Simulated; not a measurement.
# La3In (database structure): how the settings move a single-point run

Aim: see which settings change the result for La3In (database structure), by how much, and at what cost.

The COD entry's cell or inner coordinates are ideal or old and differ from later refinements, so a difference from it is no clean test against experiment.

Program: an electronic-structure code. Level of theory: reference: DFT PBE, plane waves, PAW, scalar-relativistic, no spin polarisation. These are calculated values, not measurements.

1 further run of the same task is left out (set aside as unsound or not needed).

## Step 1: The starting structure

The structure is cubic, space group Pm-3m (No. 221). The conventional cell has a = 5.044 Å, b = 5.044 Å, c = 5.044 Å, α = 90.00°, β = 90.00°, γ = 90.00°. La (site symmetry 4/mmm) is surrounded by 8 La at 3.57 Å and 4 In at 3.57 Å. Around In (site symmetry m-3m) lie 12 La at 3.57 Å.

Coordinates:

```cif
data_structure
_symmetry_space_group_name_H-M 'Pm-3m'
_symmetry_Int_Tables_number 221
_cell_length_a 5.0436
_cell_length_b 5.0436
_cell_length_c 5.0436
_cell_angle_alpha 90.000
_cell_angle_beta 90.000
_cell_angle_gamma 90.000
_cell_volume 128.30
loop_
_atom_site_label
_atom_site_type_symbol
_atom_site_symmetry_multiplicity
_atom_site_Wyckoff_symbol
_atom_site_fract_x
_atom_site_fract_y
_atom_site_fract_z
_atom_site_occupancy
La1 La 3 c 0.00000 0.50000 0.50000 1
In1 In 1 a 0.00000 0.00000 0.00000 1
```

## Step 2: Reference

input.yaml

```yaml
crystal:
  lattice:
    - [5.043626, 0.0, 0.0]
    - [0.0, 5.043626, 0.0]
    - [0.0, 0.0, 5.043626]
  atoms:
    - { symbol: La, position: [0.0, 0.5, 0.5] }
    - { symbol: La, position: [0.5, 0.0, 0.5] }
    - { symbol: La, position: [0.5, 0.5, 0.0] }
    - { symbol: In, position: [0.0, 0.0, 0.0] }
  symmetry: { tolerance: 0.0003 }
kpoints:
  mp_grid: { grid: [4, 4, 4], shift: [0, 0, 0] }
magnetization:
  spin_polarized: false
scf:
  occupations: { method: fermi_dirac }
hamiltonian:
  pseudopotentials: { kind: paw }
  xc: pbe
basis:
  ecutwfc: 420
output:
  forces: true
  stress: true
  eigenvalues: true
```

Run with:

```bash
$ dft run input.yaml --threads 1 --pin off --max-ram 2560MiB --backend cpu --events-out ev --progress --plain --runs-dir out
```

## Step 3: Variant: lower_state_search light

input.yaml, as its differences from that of step 2:

```diff
@@ -17,2 +17,3 @@
   occupations: { method: fermi_dirac }
+  lower_state_search: light
 hamiltonian:
```

## Step 4: Variant: mp_grid.grid [5, 5, 5]

input.yaml, as its differences from that of step 2:

```diff
@@ -12,3 +12,3 @@
 kpoints:
-  mp_grid: { grid: [4, 4, 4], shift: [0, 0, 0] }
+  mp_grid: { grid: [5, 5, 5], shift: [0, 0, 0] }
 magnetization:
```

## Step 5: Changed: xc revpbe

input.yaml, as its differences from that of step 2:

```diff
@@ -19,3 +19,3 @@
   pseudopotentials: { kind: paw }
-  xc: pbe
+  xc: revpbe
 basis:
```

Q: Predict the outcome of this session. Wanted: for each run, ending; energy change; pressure; gap; force.

As calculated:

| run | ending | energy change | pressure (GPa) | gap (eV) | force (eV/Å) | cycles | time |
| --- | --- | --- | --- | --- | --- | --- | --- |
| reference | converged | 0 | 0.9 | 0.00 | 0.00 | 6 | 2.4 s |
| 1: lower_state_search light | converged | 0.0 meV/atom | 0.9 | 0.00 | 0.00 | 6 | 2.4 s |
| 2: mp_grid.grid [5, 5, 5] | converged | -7.7 meV/atom | 0.9 | 0.00 | 0.00 | 7 | 2.5 s |
| 3: xc revpbe | converged | not comparable | 2.0 | 0.00 | 0.00 | 7 | 2.8 s |

Residual by cycle in the longest SCF loop of each run; runs are numbered as in the table. The quantity is the density residual dr2, in eV.

| cycle | reference | run 1 | run 2 | run 3 |
| --- | --- | --- | --- | --- |
| 1 | 0.043 | 0.043 | 0.0701 | 0.0476 |
| 2 | 0.0175 | 0.0175 | 0.0318 | 0.0186 |
| 3 | 5.5e-4 | 5.5e-4 | 6.1e-4 | 7.5e-4 |
| 4 | 7.4e-5 | 7.4e-5 | 1.0e-4 | 1.1e-4 |
| 5 | 2.6e-6 | 2.6e-6 | 3.1e-6 | 2.7e-6 |
| 6 | 8.0e-8 | 8.0e-8 | 1.1e-7 | 5.6e-8 |
| 7 | - | - | 4.9e-9 | 2.3e-9 |

Of the converged runs whose energies compare with the reference's, «mp_grid.grid [5, 5, 5]» moves the energy most (-7.7 meV/atom) and «lower_state_search light» least (0.0 meV/atom). The pressure spans 0.9 to 2.0 GPa over the reference and the converged variants.

The reference has limits of its own: its mesh is coarse for a cell with so small a gap or none.

Timing: 4 timed runs behind this (inputs of 4 atoms) took 2.4 to 2.8 s of wall time each, on one thread of Arm Neoverse V2. The hosts were shared, so the times are rough. The program was a development build.
